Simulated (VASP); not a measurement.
Input of a VASP 6.6.1 run:

The input INCAR:

```
PREC = Accurate
ENCUT = 600
EDIFF = 1E-7
ISMEAR = 0
SIGMA = 0.03
LREAL = False
LASPH = True
NELM = 80
ALGO = Normal
ISIF = 3
LWAVE = False
LCHARG = False
GGA = PE
IBRION = 2
NSW = 90
EDIFFG = -0.005
LATTICE_CONSTRAINTS = .TRUE. .TRUE. .FALSE.
KPAR = 4
```

KPOINTS

```
regular mesh
0
Gamma
  12 12 1
```

File POSCAR:

```
WS2                                     
1.0
    3.1884906287     -0.0000000000      0.0000000000
   -1.5942453144      2.7613138801      0.0000000000
    0.0000000000      0.0000000000     33.6250000000
  S               W             
     6     3
Direct
     0.3333333300000021    0.6666666699999979    0.2473818589543676
     0.3333333300000021    0.6666666699999979    0.3408082857791327
     0.6666666699999979    0.3333333300000021    0.4532851538008160
     0.6666666699999979    0.3333333300000021    0.5467148461991839
     0.3333333300000021    0.6666666699999979    0.6591917142208675
     0.3333333300000021    0.6666666699999979    0.7526181410456325
     0.6666666699999979    0.3333333300000021    0.2940922941545698
     0.3333333300000021    0.6666666699999979    0.5000000000000000
     0.6666666699999979    0.3333333300000021    0.7059077058454305
```

Potentials or basis: VASP PAW PBE potentials, release 64 (S, W_sv).

Command:

```bash
$ cat potpaw_PBE.64/S/POTCAR potpaw_PBE.64/W_sv/POTCAR > POTCAR
$ mpirun -np 4 vasp_std > vasp.out
```

Problem. What does it give for the relaxed cell?

Solution. a = 3.188 Å, b = 3.188 Å, c = 33.625 Å, α = 90.00°, β = 90.00°, γ = 120.00°.

Problem. Estimate the relaxed volume.

Solution. 32.89 Å³/atom.

Final structure:
```
S W
1.0
     3.18807    0.00000    0.00000
    -1.59403    2.76095    0.00000
     0.00000    0.00000   33.62500
S W
6 3
Direct
  0.33333 0.66667 0.24121
  0.33333 0.66667 0.33466
  0.66667 0.33333 0.45328
  0.66667 0.33333 0.54672
  0.33333 0.66667 0.66534
  0.33333 0.66667 0.75879
  0.66667 0.33333 0.28794
  0.33333 0.66667 0.50000
  0.66667 0.33333 0.71206
```

Caveat: volumes and pressures include the vacuum.

Cost: the PBE cell relaxation behind this (9 atoms in its input) took 33 min on 4 MPI ranks of Intel Xeon 6975P-C (Granite Rapids). The host was shared with other jobs, which can slow a run.
